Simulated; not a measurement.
Ga₂Pt: strain energy, fitted

Ga₂Pt, Fm-3m, a = 5.919 Å. The structure is a COD entry; whether it is the stable form wasn't checked. The program: PBEsol, PAW, 420 eV, Γ-centred 8×8×6 mesh on 6 atoms, Gaussian smearing 0.10 eV; no spin polarisation. Series: biaxial strain in the a-b plane, c and atoms relaxed; x is the strain in per cent. The axes a, b, c are those of the computed cell (4.186, 4.186, 5.919 Å), along [1 1 0], [-1 1 0], [0 0 1] of the cell named above. y is the free energy over the unstrained cell, V0 = 17.285 Å³/atom.

| x (%) | y (meV/atom) |
| --- | --- |
| -3.0 | ? |
| -2.0 | 3.87 |
| -1.0 | 1.06 |
| 0.0 | 0.00 |
| 1.0 | 0.43 |
| 2.0 | 2.73 |
| 3.0 | 7.64 |

Question: Fit y = c2 x² + c3 x³ to the other rows, turn c2 into a modulus, and predict the missing energy.

Answer: Least squares on the rows shown. y = 0.8875 x² − 0.02227 x³. In eV per unit strain² c2 is 8.875; M is the biaxial modulus (E = M V0 ε²): 8.875 × 160.2 / (17.285) = 82 GPa. The unstrained cell keeps some stress along the strain, worth a slope of -0.28 meV/atom per %, which the form leaves out. With a term in x⁴ added, the coefficient of x² becomes 0.6406, 28 % less, which shows how far this figure hangs on the form. At x = -3.0 the fit asked for gives 8.59 meV/atom. The run gave 8.41 meV/atom, so the fit is 0.18 meV/atom too high, within the rms miss on the fitted rows (0.38 meV/atom): the form describes this series only roughly.

Spin–orbit coupling is left out, which can shift energies with elements as heavy as these.

Wall time of the runs with 6 atoms in the input, where recorded: PBEsol single point, 18 s; PBEsol cell relaxation (6 runs), 69 s to 1.8 min each. They ran on one thread of Arm Neoverse V1. Launch command: `dft run input.yaml --threads 1 --pin off --max-ram 2560MiB --backend cpu --events-out ev --progress --plain --runs-dir out`. This isn't a like-for-like benchmark. The hosts were shared, so the times are rough. The program was a development build.
